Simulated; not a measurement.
Runs of the program on Al2O3. It takes space group P-6m2 (No. 187, hexagonal). The conventional cell has a = 2.884 Å, b = 2.884 Å, c = 9.337 Å, α = 90.00°, β = 90.00°, γ = 120.00°. Al (site symmetry 3m) is surrounded by 3 O at 1.80 Å. Around O (site symmetry 3m) lie 3 Al at 1.80 Å. Around O (site symmetry -6m2) lie 6 Al at 2.18 Å. Measurements of this composition are mostly on another form, of space group No. 167.

```csv
task,level,cell,cutoff (eV),gap on the mesh (eV),pressure (GPa),relaxed volume (Å³/atom),largest force (eV/Å)
relaxation of cell and atoms,r2SCAN+D3(BJ)-ATM,relaxed,500,5.60,0.0,10.33,-
relaxation of cell and atoms,r2SCAN+D4,relaxed,500,5.60,0.0,10.29,-
relaxation of cell and atoms,r2SCAN,relaxed,500,5.66,0.0,10.82,-
projected density of states,PBEsol,as given,420,4.75,-2.9,-,0.13
relaxation of cell and atoms,r2SCAN+D3(BJ),relaxed,500,5.59,0.0,10.22,-
projected density of states,LDA,as given,420,4.76,-7.0,-,0.53
projected density of states,r2SCAN,as given,500,5.63,-4.5,-,(a)
relaxation of cell and atoms,r2SCAN+rVV10,relaxed,500,5.51,0.0,(b),-
```

Alike in all rows: potentials or basis built-in PAW; no spin polarisation; k mesh 11 × 11 × 3; smearing fermi-dirac 0.05 eV.

Q: Estimate the missing entries.

A: (a) 0.39; (b) 10.27.

Caveats: odd divisions of the mesh miss points on the zone boundary, where band edges often lie, so the gap on the mesh can be too wide; the PAW data sets come from PBE, with cores solved anew for the run's functional, which leaves a small shift of forces and pressure; the volume moved by over 15 % (some runs); the plane-wave basis is chosen anew once the cell has moved, so the energies of steps on either side of that aren't comparable (some runs); the density of states is complete only up to the lowest level of the last band computed (some runs); the dispersion damping was fitted for another functional or another form of the correction (some runs).

A k mesh can miss the band edges.

Run times: 8 timed runs behind this (inputs of 5 atoms) took 8.8 s to 1.9 min of wall time each (median 80 s), on 2 threads of Arm Neoverse V2. Among them: r2SCAN+D4 cell relaxation, 76 s; r2SCAN cell relaxation, 84 s; r2SCAN+D3(BJ) cell relaxation, 88 s. Launch command: `dft run input.yaml --threads 2 --pin off --max-ram 5632MiB --backend cpu --events-out ev --progress --plain --runs-dir out`. This isn't a like-for-like benchmark. The hosts were shared with other jobs. The program was a development build.
